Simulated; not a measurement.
Crystal: EuMg2Sb2.

```xyz
5
Lattice="4.6950 0.0000 0.0000 -2.3475 4.0660 0.0000 0.0000 0.0000 7.7240" Properties=species:S:1:pos:R:3 pbc="T T T"
Eu    0.0000    0.0000    0.0000
Sb    0.0000    2.7107    1.9534
Sb    2.3475    1.3553    5.7706
Mg    2.3475    1.3553    2.8517
Mg    0.0000    2.7107    4.8723
```

Base run:

| Item | Value |
| --- | --- |
| Program | unnamed code |
| Functional | r2SCAN |
| Potentials or basis | built-in PAW |
| Cutoff | 500 eV (not typed: the program's choice for these potentials) |
| k mesh | 7 × 7 × 4 |
| Occupations | fermi-dirac, width 0.05 eV |
| Spin | collinear spin, ferromagnetic start |
| Starting moments | [7.0, 0.0, 0.0, 0.0, 0.0] μB |

Its results: band gap on the k mesh 0.13 eV, indirect (least direct gap 0.34 eV); pressure 0.1 GPa; net moment 7.00 μB per cell; site moments Eu +6.92; Sb -0.03; Mg -0.01 μB; largest force 0.033 eV/Å.

Q: The run is repeated on the same cell with these changes: functional from r2SCAN to LDA; cutoff from 500 eV (not typed: the program's choice for these potentials) to 420 eV (not typed: the program's choice for these potentials). What comes out?

A: Band gap on the k mesh none (metal or under the smearing width); pressure -2.8 GPa; net moment 7.00 μB per cell; site moments Eu +6.85; Sb -0.02; Mg -0.00 μB; largest force 0.150 eV/Å.

r2SCAN gives the wider gap, since meta-GGAs in the generalised Kohn-Sham scheme recover part of the derivative discontinuity.

Caveats: spin-orbit coupling is left out, which moves the levels of the heavy elements; a cell with one magnetic atom can't hold antiferromagnetic order, which such compounds often take; without U or exact exchange the f levels are misplaced, which can close gaps and shift moments and volumes; the PAW data sets come from PBE, with cores solved anew for the run's functional, which leaves a small shift of forces and pressure; the magnetic or orbital state may not be the lowest (some runs); the k mesh misses the band edges, so the gap on the mesh is wider than the one along the path (some runs).

Wall times with 5 atoms in the input: LDA band structure, 49 s; r2SCAN band structure, 96 s. They ran on 2 threads of Arm Neoverse V2. Launch command: `dft run input.yaml --threads 2 --pin off --max-ram 5632MiB --backend cpu --events-out ev --progress --plain --runs-dir out`. This isn't a like-for-like benchmark. The hosts were shared, and the program was a development build.
